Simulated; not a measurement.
Set up this calculation, as the native input.

* Task: single point
* Functional: PBE
* Potentials or basis: built-in PAW
* Cutoff: 420 eV (not typed: the program's choice for these potentials)
* k mesh: 7 × 7 × 6
* Occupations: fermi-dirac, width 0.05 eV
* Spin: no spin polarisation

The system is TiPbO3.

```
Pb Ti O
1.0
     3.87955    0.00000    0.00000
     0.00000    3.87955    0.00000
     0.00000    0.00000    4.28589
Pb Ti O
1 1 3
Cartesian
  0.0060 -0.0136 0.5051
  1.9373 1.9690 2.4274
  2.0107 1.9258 4.3159
  1.9612 0.0242 2.1095
  -0.0185 1.9612 2.1198
```

The cell is a database's computed one.

The cell isn't the ideal one: atoms moved at random, drawn with an rms of 0.05 Å.

One way to write it, as run:

input.yaml

```yaml
crystal:
  lattice:
    - [3.8795519, 0.0, 0.0]
    - [0.0, 3.8795519, 0.0]
    - [0.0, 0.0, 4.28588762]
  atoms:
    - { symbol: Pb, position: [0.001535, -0.003512, 0.117856] }
    - { symbol: Ti, position: [0.499364, 0.507537, 0.566373] }
    - { symbol: O, position: [0.518278, 0.496406, 1.007014] }
    - { symbol: O, position: [0.505521, 0.006232, 0.49219] }
    - { symbol: O, position: [-0.004756, 0.505518, 0.494605] }
hamiltonian:
  xc: pbe
  pseudopotentials: { kind: paw }
kpoints:
  mp_grid: { grid: [7, 7, 6] }
scf:
  occupations: { method: fermi_dirac, width: 0.05 }
output:
  forces: true
  stress: true
  eigenvalues: true
```

Potentials or basis: built-in PAW.

Run with:

```console
$ dft run input.yaml --threads 2 --pin off --max-ram 5120MiB --backend cpu --events-out ev --progress --plain --runs-dir out
```

It gave:

| Item | Value |
| --- | --- |
| Pressure | 0.8 GPa |
| Largest force | 1.549 eV/Å |
| Band gap on the k mesh | 1.57 eV, indirect (least direct gap 2.23 eV) |

Caveat: odd divisions of the mesh miss points on the zone boundary, where band edges often lie, so the gap on the mesh can be too wide; the pressure holds a Pulay correction of +0.6 GPa for the finite cutoff; spin-orbit coupling is left out, which as a rule narrows the gap of such compounds by several tenths of an eV.

Wall time 12 s on 2 threads of Arm Neoverse V1, on a shared host, peak memory 0.53 GiB.
